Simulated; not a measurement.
Relaxing an invented Mo2N structure

The calculation used DFT PBE, scalar-relativistic, plane waves, PAW. Cutoff 420 eV, Gaussian smearing, Γ-centred meshes. Cell and atoms relax first on a coarse mesh and then on a finer one. In between, the cell is made exact in the group found at 0.06 Å. In metals the finer mesh still leaves noise of several meV/atom or more. The steps can't lower the symmetry of their start, moments included. Collinear spin, starting moments 1 -1 1 -1 0 0 μB in the order of the atoms; they died out on the coarse mesh, so the last step has no spin.

Recipe of this trial structure of Mo2N: random cell by space group and Wyckoff sites (P4/nmm, No. 129). Its size is a rough estimate.

```
CELL_PARAMETERS angstrom
5.21677 0.00000 0.00000
0.00000 5.21677 0.00000
0.00000 0.00000 3.76343
ATOMIC_POSITIONS crystal
Mo 0.50000 0.50000 0.00000
Mo 0.00000 0.00000 0.00000
Mo 0.50000 0.00000 0.32518
Mo 0.00000 0.50000 0.67482
N 0.50000 0.00000 0.74864
N 0.00000 0.50000 0.25136
```

Energies over the elements count from the elements' standard structures at the same level (N₂ as a molecule), with no fitted energy shifts.

Problem. Which structure results?

Solution. The symmetry goes from P4/nmm (No. 129) to P4/mmm (No. 123), and the primitive cell from 6 to 3 atoms. The volume per atom shrinks by 27.9 %, from 17.1 to 12.3 Å³. The shortest distance goes from 1.59 Å (Mo–N) to 2.09 Å (Mo–N). The energy falls by about 1.8 eV/atom (the start's value is from the coarse mesh). The end is written in a standard setting, so origin, axes and order of atoms can differ from the start's. Conventional cell: a = 2.974 Å, c = 4.174 Å. Mo on its first site has 4 N at 2.10 Å and 12 Mo at 2.96–2.97 Å; Mo on its second site is surrounded by 2 N at 2.09 Å and 12 Mo at 2.96–2.97 Å; N has 6 Mo at 2.09–2.10 Å.

```
CELL_PARAMETERS angstrom
2.97354 0.00000 0.00000
0.00000 2.97354 0.00000
0.00000 0.00000 4.17428
ATOMIC_POSITIONS crystal
Mo 0.00000 0.00000 0.00000
Mo 0.50000 0.50000 0.50000
N 0.50000 0.50000 0.00000
```

Problem. How does it come out in energy, and is it a metal?

Solution.

| Property | Result |
| --- | --- |
| Energy over the elements | −0.21 eV/atom |
| Gap on the 16×16×12 mesh of the 3-atom cell | 0 eV (a metal) |

The last run used Gaussian smearing of 0.10 eV. Symmetry constrained the relaxation, so the result can be a saddle point. In all, the 3 runs took 6.7 min on 1 thread of Intel(R) Xeon(R) Platinum 8488C (Sapphire Rapids), on a shared host. Another cell of Mo2N relaxed alike, in I4_1/amd (a cell as deposited in COD), lies 53 meV/atom lower, so this cell isn't the stable form at this level.
